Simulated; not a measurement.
Method: DFT PBE, scalar-relativistic, plane waves, PAW. Settings: cutoff 420 eV, Γ-centred meshes no coarser than 0.19 Å⁻¹ for metals and 0.3 Å⁻¹ for insulators (2π included), Gaussian smearing.

These are static lattice energies at zero pressure. Only the structures computed here compete, so a lower one can exist. The k mesh leaves about 4 meV/atom of noise in metals. No run is spin-polarised.

3 distinct structures were compared, and 2 of them are shown here.

Task: Order these relaxed structures of BaRh2 by energy, lowest first, with the energy over the lowest of them.
A.

```cif
data_structure
_symmetry_space_group_name_H-M 'I4/mmm'
_symmetry_Int_Tables_number 139
_cell_length_a 3.5849
_cell_length_b 3.5849
_cell_length_c 10.8049
_cell_angle_alpha 90.000
_cell_angle_beta 90.000
_cell_angle_gamma 90.000
_cell_volume 138.86
loop_
_atom_site_label
_atom_site_type_symbol
_atom_site_symmetry_multiplicity
_atom_site_Wyckoff_symbol
_atom_site_fract_x
_atom_site_fract_y
_atom_site_fract_z
_atom_site_occupancy
Ba1 Ba 2 a 0.00000 0.00000 0.00000 1
Rh1 Rh 4 e 0.50000 0.50000 0.22403 1
```

B.

```cif
data_structure
_symmetry_space_group_name_H-M 'Fd-3m:1'
_symmetry_Int_Tables_number 227
_cell_length_a 7.9113
_cell_length_b 7.9113
_cell_length_c 7.9113
_cell_angle_alpha 90.000
_cell_angle_beta 90.000
_cell_angle_gamma 90.000
_cell_volume 495.15
loop_
_atom_site_label
_atom_site_type_symbol
_atom_site_symmetry_multiplicity
_atom_site_Wyckoff_symbol
_atom_site_fract_x
_atom_site_fract_y
_atom_site_fract_z
_atom_site_occupancy
Ba1 Ba 8 b 0.00000 0.00000 0.50000 1
Rh1 Rh 16 c 0.87500 0.87500 0.12500 1
```

Result: B (0 meV/atom), A (232 meV/atom).

Run times: 5 of the runs behind this (PBE cell relaxation) took 10 s to 3.5 min of wall time each (median 53 s), on one thread of Arm Neoverse V1 (where recorded). Launch command of the longest: `dft run input.yaml --threads 1 --pin off --max-ram 2560MiB --backend cpu --events-out ev --progress --plain --runs-dir out`. Some hosts were shared, and the program was a development build.
